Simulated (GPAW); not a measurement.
# TaTi (Cmmm) in GPAW: a series of runs

One crystal, TaTi, is run at these levels: PBEsol; tasks: band structure.

Program: GPAW 26.7.0. These are calculated values, not measurements. Logs are shortened: lines on timing, memory, paths and dates and some standing lists are left out, and cuts for length are marked. The log counts tension as positive stress, the text compression.

### Step 1. The crystal as given

The structure is orthorhombic, space group Cmmm (No. 65). The conventional cell has a = 3.266 Å, b = 4.595 Å, c = 4.684 Å, α = 90.00°, β = 90.00°, γ = 90.00°. Ta (site symmetry mmm) is surrounded by 4 Ta at 2.82 Å and 4 Ti at 2.86 Å. Ti (site symmetry mmm) has 4 Ti at 2.82 Å and 4 Ta at 2.86 Å as nearest neighbours.

The cell comes from a database or a generator and needn't be the stable form of this composition.

### Step 2. Band structure, PBEsol

File run.py:

```python
from ase import Atoms
from ase.dft.bandgap import bandgap
from ase.io import write
from ase.units import GPa
from gpaw import GPAW, PW, setup_paths

setup_paths.insert(0, '.')

atoms = Atoms(['Ta', 'Ti'],
              cell=[[1.632875675, -2.29749265, 0.0],
                    [1.632875675, 2.29749265, 0.0],
                    [0.0, 0.0, 4.68412869]],
              scaled_positions=[[0.0, 0.0, 0.0],
                                [0.5, 0.5, 0.5]],
              pbc=True)

calc = GPAW(mode=PW(600),
            xc='PBEsol',
            kpts={'size': (10, 10, 6), 'gamma': True},
            occupations={'name': 'fermi-dirac', 'width': 0.05},
            nbands=25,
            convergence={'density': 1e-05, 'energy': 1e-05},
            maxiter=150,
            txt='gpaw.txt')
atoms.calc = calc
energy = atoms.get_potential_energy()
forces = atoms.get_forces()
stress = atoms.get_stress()
calc.write('gs.gpw')
write('result.traj', atoms)
print(f'Energy: {energy:.6f} eV')
print('Forces (eV/A):')
print(forces.round(4))
print('Stress (GPa):', (stress / GPa).round(3))
print('Fermi level:', round(calc.get_fermi_level(), 4), 'eV')
print(f'Gap: {bandgap(calc)[0]:.4f} eV, direct: {bandgap(calc, direct=True)[0]:.4f} eV')

path = atoms.cell.bandpath('GXSRAZGYX1A1TY,ZT', npoints=60, eps=1e-4)
bs_calc = calc.fixed_density(kpts=path, symmetry='off', nbands=37,
                             convergence={'bands': 'CBM+6.0', 'eigenstates': 1e-6}, txt='bands.txt')
bs = bs_calc.band_structure()
bs.write('bs.json')
print(f'Gap on the path: {bandgap(bs_calc)[0]:.4f} eV')
```

Potentials or basis: PAW data sets generated in the run's folder for this functional, pw.

Launch:

```bash
> gpaw-setup -f PBEsol Ta Ti
> OMP_NUM_THREADS=1 python run.py
```

gpaw.txt:

```text
__  _  _
 | _ |_)|_||  |
 |__||  | ||/\| - 26.7.0

Input parameters:
  mode=PW(ecut=600.0),
  convergence={'density': 1e-05, 'energy': 1e-05},
  kpts=MonkhorstPack(size=(10, 10, 6), gamma=True),
  maxiter=150,
  nbands=25,
  occupations=Occupations(name='fermi-dirac', width=0.05),
  xc=XC(name='PBEsol')

Diagonalizing LCAO Hamiltonian
Converting LCAO to pw mode

           Ti

       Ta

Atoms  # Å, Bohr magnetons
|   | symbol |        x |        y |        z |    initial magnetic moments |
|---|--------|----------|----------|----------|-----------------------------|
| 0 |     Ta | 0.000000 | 0.000000 | 0.000000 | ( 0.0000,  0.0000,  0.0000) |
| 1 |     Ti | 1.632876 | 0.000000 | 2.342064 | ( 0.0000,  0.0000,  0.0000) |

Unit cell  # Å
| periodic |        x |         y |        z |  lengths |     angles |
|----------|----------|-----------|----------|----------|------------|
|      yes | 1.632876 | -2.297493 | 0.000000 | 2.818644 |  90.000000 |
|      yes | 1.632876 |  2.297493 | 0.000000 | 2.818644 |  90.000000 |
|      yes | 0.000000 |  0.000000 | 4.684129 | 4.684129 | 109.195605 |

Number of symmetries: 8
Symmetry operations  # r_c * U_cc + t_c -> r_c
|   | kind |            matrix            |
|---|------|------------------------------|
| 0 |  E   |  1, 0, 0,  0, 1, 0,  0, 0, 1 |
| 1 |  σ   |  1, 0, 0,  0, 1, 0,  0, 0,-1 |
| 2 |  σ   |  0, 1, 0,  1, 0, 0,  0, 0, 1 |
| 3 |  C2  |  0, 1, 0,  1, 0, 0,  0, 0,-1 |
| 4 |  σ   |  0,-1, 0, -1, 0, 0,  0, 0, 1 |
| 5 |  C2  |  0,-1, 0, -1, 0, 0,  0, 0,-1 |
| 6 |  C2  | -1, 0, 0,  0,-1, 0,  0, 0, 1 |
| 7 |  i   | -1, 0, 0,  0,-1, 0,  0, 0,-1 |

BZ-sampling:
  Number of BZ points: 600
  Number of IBZ points: 124

  Monkhorst-Pack size: [10, 10, 6]
  Monkhorst-Pack shift: [0.05, 0.05, 0.08333333333333333]

K-points  # in reciprocal-cell coordinates
|     |                                coordinates |     weight |
|-----|--------------------------------------------|------------|
|   0 | (  0.00000000,   0.00000000,   0.00000000) | 0.00166667 |
|   1 | (  0.00000000,   0.00000000,   0.16666667) | 0.00333333 |
|   2 | (  0.00000000,   0.00000000,   0.33333333) | 0.00333333 |
|   3 | (  0.00000000,   0.00000000,   0.50000000) | 0.00166667 |
|   4 | (  0.10000000,  -0.10000000,   0.00000000) | 0.00333333 |
|   5 | (  0.10000000,  -0.10000000,   0.16666667) | 0.00666667 |
|   6 | (  0.10000000,  -0.10000000,   0.33333333) | 0.00666667 |
|   7 | (  0.10000000,  -0.10000000,   0.50000000) | 0.00333333 |
|   8 | (  0.10000000,   0.00000000,   0.00000000) | 0.00666667 |
|   9 | (  0.10000000,   0.00000000,   0.16666667) | 0.01333333 |
| ... |                                            |            |
| 123 | (  0.50000000,   0.50000000,   0.50000000) | 0.00166667 |

Plane wave coefficients: 1194
Cutoff: 600.0 eV

Spin-components: 1 (collinear spins)
Bands:           25
Projectors:      12
Spin-degeneracy: 2
Datatype:        complex128

Parallelization:
  kpt:    1
  domain: 1
  band:   1

Density:
  Valence electrons: 25.0
  Components: 1
  Grid points: [16 16 27]
  Charge: 0.0  # |e|

Potential:
  Grid points: [16 16 27]

species:
  Ta:
    name:    Tantalum
    Z:       73.0
    valence: 13
    core:    60
    charge:  0.0  # [|e|]
    compensation charges:
      type: gauss
      rc: 0.42  # [Å]
      lmax: 2
    cutoffs:
      filter: 2.36  # [Å]
      core: 3.45  # [Å]
    projectors
    | kind |    occ | energy [eV] | rcut [Å] |
    |------|--------|-------------|----------|
    |   5s |  2.000 |     -72.818 |    1.365 |
    |   6s |  2.000 |      -5.457 |    1.365 |
    |   5p |  6.000 |     -39.444 |    1.349 |
    |   6p |  0.000 |      -1.369 |    1.349 |
    |   5d |  3.000 |      -3.632 |    1.307 |
    |    d |        |      23.579 |    1.307 |

    Using partial waves for Ta as LCAO basis

  Ti:
    name:    Titanium
    Z:       22.0
    valence: 12
    core:    10
    charge:  0.0  # [|e|]
    compensation charges:
      type: gauss
      rc: 0.38  # [Å]
      lmax: 2
    cutoffs:
      filter: 2.23  # [Å]
      core: 1.02  # [Å]
    projectors
    | kind |    occ | energy [eV] | rcut [Å] |
    |------|--------|-------------|----------|
    |   3s |  2.000 |     -62.441 |    1.270 |
    |   4s |  2.000 |      -4.477 |    1.270 |
    |   3p |  6.000 |     -38.776 |    1.058 |
    |   4p |  0.000 |      -1.449 |    1.058 |
    |   3d |  2.000 |      -4.275 |    1.058 |
    |    d |        |      22.937 |    1.058 |

    Using partial waves for Ti as LCAO basis

Reference energy: -447243.887957  # eV

eigensolver:
  PPCG
  Converge bands: occupied
  niter=2

density mixing:
  MSR1-Mixer
  Pratt-step length: 0.05
  Maximum mixing coefficient: 0.75
  Old densities: 10
  SVD Regularization: 0.005
  Good broyden scale: 1.0
  Trust region scale: 1.0
  Backstep threshold: 4.0
  History deletion threshold: 6.0
  Fourier metric: weight=20.0, sigma=0.015

occupation numbers:
  Fermi-Dirac:
    width: 0.0500  # eV

poisson solver:
  ecut: 4800.0  # eV

xc functional:
  name: PBEsol with 2 nearest neighbor stencil

convergence criteria:
- Maximum integral of absolute [dens]ity change: 1e-05 electrons / valence electron
- Maximum [total energy] change in last 3 cyles: 1e-05 eV / valence electron
- Maximum integral of absolute [eigenst]ate change: 4e-08 eV^2 / valence electron
maximum number of iterations: 150

SCF iterations
|iter     | |      energy | eigst |  dens |
|---------|-|-------------|-------|-------|
|iter:   1| |  -18.020613 | -0.03 |       |
|iter:   2| |  -17.939621 | -2.52 | -1.26 |
|iter:   3| |  -17.915843 | -1.56 | -1.31 |
|iter:   4| |  -17.712344 | -2.27 | -1.32 |
|iter:   5| |  -17.629895 | -2.99 | -1.50 |
|iter:   6| |  -17.633699 | -3.46 | -2.03 |
|iter:   7| |  -17.631803 | -4.15 | -2.19 |
|iter:   8| |  -17.632164 | -4.77 | -2.89 |
|iter:   9| |  -17.632196 | -6.57 | -3.48 |
|iter:  10| |  -17.632194c| -7.74c| -4.27 |
|iter:  11| |  -17.632195c| -7.82c| -4.93 |
|iter:  12| |  -17.632195c| -8.65c| -5.62c|

Converged in 12 steps
Energy contributions relative to reference atoms: (reference = -447243.887957)

Energy contributions:
  Kinetic:           9.570931
  Coulomb:         -10.002927
  Zero:             -0.253228
  External:          0.000000
  Xc:              -16.929914
  Entropy:          -0.034114
  Spinorbit:         0.000000
  ----------------------------
  Free energy:     -17.649252
  Extrapolated:    -17.632195

dipole moment: (-11.745934, -0.000000, -16.847414)  # |e|*Ang

Fermi level: 9.998
Eigenvalues  # (at kpt = [0.000, 0.000, 0.000])
| band index |      eig [eV] | occ [0-2] |
|------------|---------------|-----------|
|          0 |       -56.893 |     2.000 |
|        ... |               |           |
|          3 |       -23.244 |     2.000 |
|          4 |       -23.003 |     2.000 |
|          5 |       -22.396 |     2.000 |
|          6 |       -22.319 |     2.000 |
|          7 |       -22.260 |     2.000 |
|          8 |         2.959 |     2.000 |
[... 8 lines left out ...]
|         17 |        13.986 |     0.000 |
|         18 |        14.701 |     0.000 |
|        ... |               |           |
|         24 |        26.694 |     0.000 |

No gap
No difference between direct/indirect transitions

Forces  # eV/Ang
|       x |       y |       z |
|---------|---------|---------|
| 0.00000 | 0.00000 | 0.00000 |  # Ta   0
| 0.00000 | 0.00000 | 0.00000 |  # Ti   1

Stress tensor  # eV/Ang^3
|        x |        y |        z |
|----------|----------|----------|
| 0.028033 | 0.000000 | 0.000000 |
| 0.000000 | 0.020128 | 0.000000 |
| 0.000000 | 0.000000 | 0.033370 |

# Writing to gs.gpw (mode='')
```

Wall time 71 s (1 thread of Arm Neoverse V2, shared host); peak memory 0.31 GiB.

Results:

```
Free energy             : -17.6493 eV
Pressure                : -4.4 GPa
Band gap along the path : none (metal or under the smearing width)
```

Stress tensor (GPa, compression positive):
```
-4.49  0.00  0.00
 0.00 -3.22  0.00
 0.00  0.00 -5.35
```

Levels at the corners of the path, in eV from the Fermi level:
```csv
point,band 9,band 10,band 11,band 12,band 13,band 14,band 15,band 16
Γ,-7.04,-3.42,-1.06,0.80,0.86,1.02,1.22,2.76
X,-2.58,-2.32,-2.15,-1.10,0.37,2.91,3.09,3.25
S,-3.16,-1.63,-1.62,-0.70,-0.56,0.08,2.55,3.15
R,-3.65,-3.37,-1.18,-0.62,1.19,1.62,2.79,3.00
A,-1.81,-1.66,-1.10,-0.83,-0.70,-0.70,3.24,3.27
Z,-5.73,-4.01,-0.60,-0.19,0.18,0.37,2.40,2.48
Γ,-7.04,-3.42,-1.06,0.80,0.86,1.02,1.22,2.76
Y,-3.77,-2.99,-2.64,-0.84,1.49,3.00,3.62,4.13
X1,-2.58,-2.32,-2.15,-1.10,0.37,2.91,3.09,3.25
A1,-1.81,-1.66,-1.10,-0.83,-0.70,-0.70,3.24,3.27
T,-3.09,-2.01,-1.56,-0.91,1.19,1.19,1.73,2.00
Y,-3.77,-2.99,-2.64,-0.84,1.49,3.00,3.62,4.13
Z,-5.73,-4.01,-0.60,-0.19,0.18,0.37,2.40,2.48
T,-3.09,-2.01,-1.56,-0.91,1.19,1.19,1.73,2.00
```

Caveat: spin-orbit coupling is left out, which moves the levels of the heavy elements.

### Step 3. Band structure, PBEsol, spin-orbit coupling, no magnetisation

Edit run.py of step 2 so:

```diff
@@ -1 +1,2 @@
+import numpy as np
 from ase import Atoms
@@ -5,2 +6,3 @@
 from gpaw import GPAW, PW, setup_paths
+from gpaw.spinorbit import soc_eigenstates
 
@@ -43 +45,7 @@
 print(f'Gap on the path: {bandgap(bs_calc)[0]:.4f} eV')
+
+soc = soc_eigenstates(bs_calc, theta=0, phi=0)
+np.savetxt('soc_bands.dat', soc.eigenvalues(), fmt='%.4f')
+mesh = soc_eigenstates('gs.gpw', theta=0, phi=0)
+np.savetxt('soc_mesh.dat', mesh.eigenvalues(), fmt='%.4f')
+print('Fermi level with spin-orbit coupling:', round(mesh.fermi_level, 4), 'eV')
```

Potentials or basis: PAW data sets generated in the run's folder for this functional, pw.

Launch:

```bash
> gpaw-setup -f PBEsol Ta Ti
> OMP_NUM_THREADS=1 python run.py
```

Run time: 72 s. Hardware: 1 thread of Arm Neoverse V2, shared host; peak memory 0.38 GiB.

The run converged. Its results:

* Free energy: -17.6493 eV
* Pressure: -4.4 GPa
* Band gap along the path: none (metal or under the smearing width)

Stress tensor (GPa, compression positive):
```
-4.49  0.00  0.00
 0.00 -3.22  0.00
 0.00  0.00 -5.35
```

Levels at the corners of the path, in eV from the Fermi level:
```csv
point,band 21,band 22,band 23,band 24,band 25,band 26,band 27,band 28
Γ,-1.09,-1.09,0.75,0.75,0.83,0.83,1.04,1.04
X,-2.15,-2.15,-1.11,-1.11,0.37,0.37,2.78,2.78
S,-1.65,-1.65,-0.73,-0.73,-0.58,-0.58,0.15,0.15
R,-1.21,-1.21,-0.63,-0.63,1.00,1.00,1.90,1.90
A,-1.11,-1.11,-0.89,-0.89,-0.70,-0.70,-0.62,-0.62
Z,-0.64,-0.64,-0.22,-0.22,0.16,0.16,0.37,0.37
Γ,-1.09,-1.09,0.75,0.75,0.83,0.83,1.04,1.04
Y,-2.66,-2.66,-0.86,-0.86,1.49,1.49,2.98,2.98
X1,-2.15,-2.15,-1.11,-1.11,0.37,0.37,2.78,2.78
A1,-1.11,-1.11,-0.89,-0.89,-0.70,-0.70,-0.62,-0.62
T,-1.60,-1.59,-0.89,-0.89,1.12,1.12,1.18,1.18
Y,-2.66,-2.66,-0.86,-0.86,1.49,1.49,2.98,2.98
Z,-0.64,-0.64,-0.22,-0.22,0.16,0.16,0.37,0.37
T,-1.60,-1.59,-0.89,-0.89,1.12,1.12,1.18,1.18
```

Caveat: spin-orbit coupling was added after a scalar SCF, so levels and gaps hold it while energy, forces, pressure and moments don't; this program's spin-orbit splittings come out too wide for heavy elements.
